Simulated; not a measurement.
PNO (Cc) under strain

A 6-atom cell of PNO (Cc) from a materials database, relaxed with r2SCAN. The symmetry is Cc (No. 9, monoclinic); a = 6.554 Å, b = 6.571 Å, c = 4.619 Å, β = 130.8° in the conventional setting, 12.55 Å³ an atom. P has 2 N at 1.56 Å and 2 O at 1.60 Å; N has 2 P at 1.56 Å; O has 2 P at 1.60 Å.

The axes x, y and z are those of this cell:
```
P N O
1.0
     3.27716   -3.28561    0.00406
     3.27716    3.28561    0.00406
    -3.02348    0.00000    3.49224
P N O
2 2 2
Direct
  0.73049 0.01035 0.00032
  0.01035 0.73049 0.50032
  0.74218 0.38262 0.25166
  0.38262 0.74218 0.75166
  0.88135 0.00302 0.74803
  0.00302 0.88135 0.24803
```

Unstrained: The PBE gap is indirect, 5.174 eV (Y to Γ), below the direct gap of 5.686 eV at Γ–Y (0.10 of the way from Γ). The r2SCAN gap is indirect, 5.774 eV (Y to Γ), below the direct gap of 6.312 eV at Γ. With HSE06 the valence top lies at Y and the conduction bottom at Γ, 6.711 eV higher; the smallest vertical gap, at Γ–Y (0.10 of the way from Γ), is 7.280 eV. Meshes: PBE 6×6×8, r2SCAN 6×6×8, HSE06 4×4×4. Strains are changes of length per length. After each strain the atoms were relaxed again with r2SCAN in this cell and within any symmetry left, so distortions that break it or need a larger cell weren't tested; points keep the names that they have in the unstrained zone. Calculated for a static, non-magnetic cell.

Changes of the least gap in eV (an overlap counts as a negative gap):
```tsv
strain	volume change (%)	space group	PBE	r2SCAN	HSE06	energy rise, r2SCAN (meV/atom)
isotropic -3.68 % on every length	-10.6	Cc	-0.051	-0.055	-0.063	32.1
isotropic -4.18 % on every length	-12.0	Cc	-0.093	-0.102	-0.112	42.0
epitaxial -2.83 % in the xy plane, free normal strain +1.78 %	-3.9	Cc	+0.038	+0.022	+0.025	5.1
```

Isotropic -3.68 % on every length. HSE06: the gap goes from 6.711 to 6.648 eV (-0.063 eV); the edges move from Y → Γ to L₂ → Γ. Stress change with r2SCAN, compression positive: xx +7.07, yy +7.43, zz +10.58, xz -0.09 GPa.

Isotropic -4.18 % on every length. HSE06: the gap goes from 6.711 to 6.599 eV (-0.112 eV); the edges move from Y → Γ to L₂ → Γ. Stress change with r2SCAN, compression positive: xx +8.31, yy +8.75, zz +12.32, xz -0.14 GPa.

Epitaxial -2.83 % in the xy plane, free normal strain +1.78 %. HSE06: the gap goes from 6.711 to 6.736 eV (+0.025 eV). Stress change with r2SCAN, compression positive: xx +2.22, yy +2.39, zz -0.01, xz -0.08 GPa.

The meshes of the hybrids are coarse, so their gaps aren't converged to the digits shown.

Wall-clock times with 6 atoms in the input: PBE single point (4 runs), 5.9 to 6.5 s each; r2SCAN single point (4 runs), 12 to 13 s each; HSE06 single point (4 runs), 42 to 49 s each. They ran on 4 threads of Arm Neoverse V1. Launch command: `dft run input.yaml --threads 4 --pin off --max-ram 4608MiB --backend cpu --events-out ev --progress --plain --runs-dir out`. This isn't a like-for-like benchmark. The hosts were shared with other jobs. The program was a development build.
